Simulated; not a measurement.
GaSb: the effect of functional

GaSb:

```
Sb Ga
1.0
    -2.71622    2.71622    1.56921
     2.71622   -2.71622    1.56921
     2.71622    2.71622   -1.56921
Sb Ga
1 1
Direct
  0.00000 0.00000 0.00000
  0.75000 0.25000 0.50000
```

Measurements of this composition are mostly on another form, of space group No. 216.

The cell isn't the ideal one: volume scaled by 0.96.

Alike in all runs:

| Item | Value |
| --- | --- |
| Program | unnamed code |
| Task | single point |
| Potentials or basis | all-electron LAPW, scalar-relativistic |
| Basis error allowed | 0.001 eV/atom |
| k mesh | 10 × 10 × 10 |
| Occupations | fermi-dirac, width 0.05 eV |
| Spin | no spin polarisation |

```csv
functional,cutoff,pressure (GPa)
LDA,237 eV (chosen from the basis error),-2.3
PBEsol,236 eV (chosen from the basis error),?
r2SCAN,236 eV (chosen from the basis error),0.8
```

What does the run with functional PBEsol give?

Pressure -0.7 GPa.

Wall time of the runs with 2 atoms in the input: PBEsol single point, 47 s; LDA single point, 52 s; r2SCAN single point, 58 s. They ran on one thread of Arm Neoverse V1. This isn't a like-for-like benchmark. The hosts were shared, and the program was a development build.
